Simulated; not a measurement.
A 3-atom cell of K2Te started from a crystallographic database, relaxed with r2SCAN in a PAW code: the symmetry is Fm-3m (No. 225, cubic); conventional cell a = 8.182 Å, 45.64 Å³ an atom. Around K lie 4 Te at 3.54 Å; around Te lie 8 K at 3.54 Å. The primitive cell holds 3 atoms in 136.92 Å³. Calculated for a static, non-magnetic cell.

Computed values: PBE gives a gap of 2.18 eV and PBE0 (25 % exact exchange) 3.60 eV; one over PBE's mean ε∞ is 0.287. HSE06+SOC (4×4×4) gives a least gap of 2.71 eV, with the direct gap within 0.05 eV of it. In PBE's bands the lowest conduction level rises by 0.073 eV from Γ to the point 0.0768 1/Å along Γ–X; the direct gap at Γ is 2.23 eV. r2SCAN's ε∞ is 3.23.

(1) Taking the gap as linear in the share of unscreened exchange, estimate the gap of the hybrid whose share is 1/ε∞.

(2) At what wavelength does absorption set in by HSE06+SOC, excitons left aside?

(3) Estimate the electron mass at Γ from the rise of PBE's conduction level.

(4) What refractive index and reflectivity at normal incidence follow, below the gap and above the phonons?

Results:

(1) The slope is (3.60 − 2.18)/0.25 = 5.68 eV per unit share, so E_g ≈ 2.18 + 5.68 × 0.287 = 3.81 eV. The run with that share gives 3.82 eV (4×4×4 mesh), +0.01 eV from the straight line.

(2) λ = 1239.84 eV nm/E: 458 nm for the least gap. The direct edge lies in the visible range.

(3) A parabola gives m*/mₑ = (ħ²/2mₑ) k²/ΔE = 3.810 × 0.0768²/0.073 = 0.308. The band flattens away from Γ; with E(1 + E/E_g) = ħ²k²/2m* the mass at the edge is 0.308/(1 + 0.073/2.23) = 0.298 (1/E_g is only a rough value for the bending). It is PBE's mass, and a gap that is too small makes it too light.

(4) n = √3.23 = 1.797; R = ((n − 1)/(n + 1))² = (0.797/2.797)² = 8.1 % a face.

Only the levels marked +SOC include spin-orbit coupling.

The meshes of the hybrids are coarse, so their gaps aren't converged to the digits shown.

Run times: 9 timed runs behind this (inputs of 3 atoms) took 1.5 s to 6.9 min of wall time each (median 23 s), on 2 threads of Intel Xeon Platinum 8488C (Sapphire Rapids). For example: PBE band structure, 3.2 s; PBE relaxation, 5.1 s; r2SCAN relaxation, 13 s; PBE0 single point, 51 s. Launch command: `dft run input.yaml --threads 2 --pin off --max-ram 2211MiB --backend cpu --events-out ev --progress --plain --runs-dir out`. Each time covers all that its run computed. The hosts were shared, so the times are rough. The program was a development build.
